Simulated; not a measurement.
Level of theory: DFT PBE, scalar-relativistic, plane waves, PAW. Settings: cutoff 420 eV, Γ-centred meshes spaced at most about 0.3 Å⁻¹, and about 0.25 Å⁻¹ or finer for metals (2π included), Gaussian smearing. No spin polarisation.

These are static total energies at zero pressure.

Two forms of TaSb2 were relaxed alike.

A.

Space group I4/mmm (No. 139). a = 3.598 Å, b = 3.598 Å, c = 10.406 Å, α = 90.00°, β = 90.00°, γ = 90.00°
| atom | site | symmetry | x | y | z |
| --- | --- | --- | --- | --- | --- |
| Ta | 2a | 4/mmm | 0.0000 | 0.0000 | 0.0000 |
| Sb | 4e | 4mm | 0.5000 | 0.5000 | 0.1457 |

B.

Space group C2/m (No. 12). a = 10.348 Å, b = 3.692 Å, c = 8.384 Å, α = 90.00°, β = 120.46°, γ = 90.00°
```
atom  site  symmetry       x       y       z
  Ta    4i         m  0.3495  0.5000  0.8116
  Sb    4i         m  0.1483  0.0000  0.5348
  Sb    4i         m  0.9051  0.5000  0.1124
```

Task: Which is lower in energy, and by how much?

Result: B is lower, by 292 meV/atom. A has space group I4/mmm (No. 139), 22.5 Å³/atom and no gap on its mesh; B has space group C2/m (No. 12), 23.0 Å³/atom and no gap. Counting Sb atoms around Ta (those within 1.25 times the shortest such distance or 1.15 times the sum of covalent radii, 1.27 where that leaves under three; a plus sign parts nearer from farther groups), A has Ta 8+2 and B has Ta 8. A and B both hold Sb–Sb pairs. In A, Ta is surrounded by 8 Sb at 2.96 Å, 4 Ta at 3.60 Å and 2 Sb at 3.69 Å; around Sb lie 4 Ta at 2.96 Å, 1 Sb at 3.03 Å, 4 Sb at 3.34 Å, 4 Sb at 3.60 Å and 1 Ta at 3.69 Å. In B, Ta has 8 Sb at 2.87–3.01 Å, 1 Ta at 3.12 Å and 2 Ta at 3.69 Å; Sb on its first site is surrounded by 1 Sb at 2.82 Å, 3 Ta at 2.87–2.92 Å and 2 Sb at 3.07 Å; around Sb on its second site lie 5 Ta at 2.94–3.01 Å and 3 Sb at 3.34 Å. Origin: A, invented; B, reached from a Materials Project cell.

These runs have no spin–orbit coupling, which can matter for Sb and Ta. Cells relaxed within their symmetry can be saddle points.
